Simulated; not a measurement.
**Defect calculation, host ZnS**

Method: DFT PBE, scalar-relativistic, plane waves, PAW. (420 eV cutoff, 2×2×2 k-mesh, Gaussian smearing of 0.01 eV, collinear spin)

Host crystal, relaxed:

```
Zn S
1.0
     1.92310    1.11030    9.44929
    -1.92310    1.11030    9.44929
     0.00000   -2.22061    9.44929
Zn S
3 3
Direct
  0.99997 0.99997 0.99997
  0.22225 0.22225 0.22225
  0.44453 0.44453 0.44453
  0.08330 0.08330 0.08330
  0.52785 0.52785 0.52785
  0.30543 0.30543 0.30543
```

Supercell of 30 atoms, rows in host cell vectors: -1 -1 2; 0 0 1; -3 2 1. Atoms relax at the host's cell from a start displaced at random by 0.05 Å near the defect, so other minima may exist. The cell is small, so energies carry finite-size errors of tenths of an eV. The host's Kohn–Sham gap is 2.06 eV. Atoms are taken from and returned to the elements' standard states. Charged cells are corrected for image charges with the computed static dielectric tensor (mean 9.3) and aligned with the host's potential at far atoms (alignment terms reach 0.06 eV). No band-filling term is added, and the Fermi level counts from the host's valence band top.

The defect is a foreign atom on a Zn site at (0.000, 0.000, 0.000) of the host cell.

```json
{"charge": "+1", "E_f at the valence band top (eV)": "1.68", "over the neutral state (eV)": "-0.14", "moment (μB)": "2.43", "largest move (Å)": "0.11", "atoms near the site": "2 S at 2.26 Å, 2 S at 2.27 Å"}
{"charge": "0", "E_f at the valence band top (eV)": "1.81", "over the neutral state (eV)": "0.00", "moment (μB)": "2.00", "largest move (Å)": "0.13", "atoms near the site": "2 S at 2.28 Å, 2 S at 2.31 Å"}
{"charge": "-1", "E_f at the valence band top (eV)": "3.22", "over the neutral state (eV)": "1.40", "moment (μB)": "1.00", "largest move (Å)": "0.10", "atoms near the site": "2 S at 2.27 Å, 1 S at 2.29 Å, 1 S at 2.31 Å"}
```

Among the charges computed the stable one is +1 at the valence band top, changing to 0 at 0.14 eV, changing to -1 at 1.40 eV. In charge +1, -1 the cell has partly filled bands: a level of the defect may be part filled, the carrier may sit in the host's bands, or levels may cross between the k points, so transitions that involve it are doubtful. Other sites of the defect weren't tried. Fractional moments come from partly filled bands of the small cell.

(1) Which element is it? Judge by the nearest distance in charge 0 and covalent radii.
A. Nb
B. Ta
C. Ni
D. Rh
E. Os

Answers

(1) C. The nearest neighbour is S at 2.28 Å, and the summed covalent radii with S are 2.69 Å for Nb, 2.29 Å for Ni, 2.49 Å for Os, 2.47 Å for Rh, 2.75 Å for Ta, so Ni fits best. Bonds can miss such sums by a tenth of an ångström or more.

This form isn't the usual stable structure of the compound.

Cost: 7 of the runs behind this took 10 s to 2.2 min of wall time each (median 25 s), on 1 to 10 threads of various AMD EPYC, Arm Neoverse and Intel Xeon processors (where recorded). For example: PBE single point, 16 s on 4 threads; PBE relaxation (3 runs), 79 s to 2.2 min each on 4 threads. Launch command of the longest: `dft run input.yaml --threads 4 --pin off --max-ram 10240MiB --backend cpu --events-out ev --progress --plain --runs-dir out`. This isn't a like-for-like benchmark. Some machines were shared, so the times are rough. The program was a development build.
